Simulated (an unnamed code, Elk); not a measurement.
## La by two all-electron programs

```
La
1.0
    -2.12383    2.12383    2.12383
     2.12383   -2.12383    2.12383
     2.12383    2.12383   -2.12383
La
1
Cartesian
  0.0000 0.0000 0.0000
```

The cell is the one relaxed in the Materials Project (mp-10023), not relaxed further here; entries there can be hypothetical.

No spin–orbit coupling, which matters for the heavy atoms here.

Levels of theory: DFT, PBE, all-electron LAPW, scalar-relativistic (unnamed code); DFT, PBE, all-electron APW+lo, Dirac cores, scalar-relativistic bands (Elk 11.2.3 with local patches).

For LAPW: a Γ-centred 11×11×11 k mesh, Fermi–Dirac smearing of 0.03 eV, basis error target 0.5 meV/atom, no spin polarisation. Elk uses a Γ-centred 10×10×10 k mesh, Fermi–Dirac smearing of 0.0272 eV, R·Kmax = 8 on the mean sphere radius, lmax = 10; local orbitals for empty d or f shells were added to the species files.

Levels are in eV from the Fermi level of each run, named by the unnamed code's filling and matched by band index.

```csv
quantity,unnamed code,Elk,difference
"third level below zero at Γ (0.000, 0.000, 0.000)",-15.938,-15.945,-0.007
"highest filled level at Γ (0.000, 0.000, 0.000)",-3.220,-3.238,-0.018
"lowest empty level at Γ (0.000, 0.000, 0.000)",1.412,1.438,+0.026
"third level below zero at H (0.500, -0.500, 0.500)",-16.792,-16.803,-0.011
"highest filled level at H (0.500, -0.500, 0.500)",-1.792,-1.813,-0.021
"lowest empty level at H (0.500, -0.500, 0.500)",1.541,1.535,-0.006
"third level below zero at N (0.000, 0.000, 0.500)",-15.956,-15.962,-0.006
"highest filled level at N (0.000, 0.000, 0.500)",-0.160,-0.181,-0.021
"lowest empty level at N (0.000, 0.000, 0.500)",1.414,1.438,+0.024
```

(1) How closely do the listed levels (all under 8 eV) agree, and where least?

Answers

(1) On average within 15 meV; the largest difference is 26 meV, for the lowest empty level at Γ (0.000, 0.000, 0.000). Mesh, smearing or basis can differ between the runs, so the differences give a measure of numerical error and don't rank the programs.

Wall time: unnamed code, 4.5 s on one thread of Intel Xeon Platinum 8488C (Sapphire Rapids). The hosts were shared with other jobs. The unnamed code was a development build.
